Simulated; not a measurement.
B₂O₃: computed properties

The calculation used DFT PBEsol, scalar-relativistic, plane waves, PAW.

Cutoff 420 eV; k points 6×6×6 on the computed 10-atom cell (Γ-centred); Gaussian smearing, width 0.02 eV; no spin polarisation.

The structure is relaxed at this level of theory with its symmetry kept. Whether it is the stable form of this composition wasn't checked.

```cif
data_structure
_symmetry_space_group_name_H-M 'Cmc2_1'
_symmetry_Int_Tables_number 36
_cell_length_a 7.8260
_cell_length_b 4.6242
_cell_length_c 4.1344
_cell_angle_alpha 90.000
_cell_angle_beta 90.000
_cell_angle_gamma 90.000
_cell_volume 149.62
loop_
_atom_site_label
_atom_site_type_symbol
_atom_site_symmetry_multiplicity
_atom_site_Wyckoff_symbol
_atom_site_fract_x
_atom_site_fract_y
_atom_site_fract_z
_atom_site_occupancy
B1 B 8 b 0.83487 0.15882 0.43231 1
O1 O 4 a 0.50000 0.74484 0.50000 1
O2 O 8 b 0.20940 0.86971 0.58139 1
```

```json
{
 "Space group": "Cmc2_1 (No. 36)",
 "Volume per atom": "50.5 bohr³",
 "Formation energy from the elements' standard states (uncorrected)": "-2.457 eV/atom",
 "Kohn–Sham band gap": "8.41 eV, indirect from (-0.109, 0.109, 0.370) to Γ",
 "Löwdin character of the top 1 eV of the valence band": "O 2p 95 %",
 "Löwdin character of the lowest 1 eV of the conduction band": "B 2p 58 %, O 2s 17 %, B 2s 8 %, O 2p 7 %, unprojected 9 %",
 "Electron masses at the edge by Cartesian direction of the standard setting (m_e; degenerate bands sorted by energy; no spin-orbit coupling)": "x: 0.94; y: 0.60; z: 0.48",
 "Hole masses at the edge by Cartesian direction of the standard setting (m_e; degenerate bands sorted by energy; no spin-orbit coupling)": "x: 1.9; y: 3.1; z: 2.3",
 "Bulk modulus": "163 GPa",
 "Its pressure derivative": "1.9",
 "Electronic dielectric constant xx, yy, zz of the standard setting (independent particles)": "3.2, 3.1, 3.1",
 "Bader charges (e)": "B (4 in the cell) 2.38, O (2 in the cell) -1.59, O (4 in the cell) -1.58"
}
```

Cost: 12 runs of about 23 core-minutes in all, on Intel Xeon Platinum 8259CL (Skylake/Cascade Lake) (shared hosts).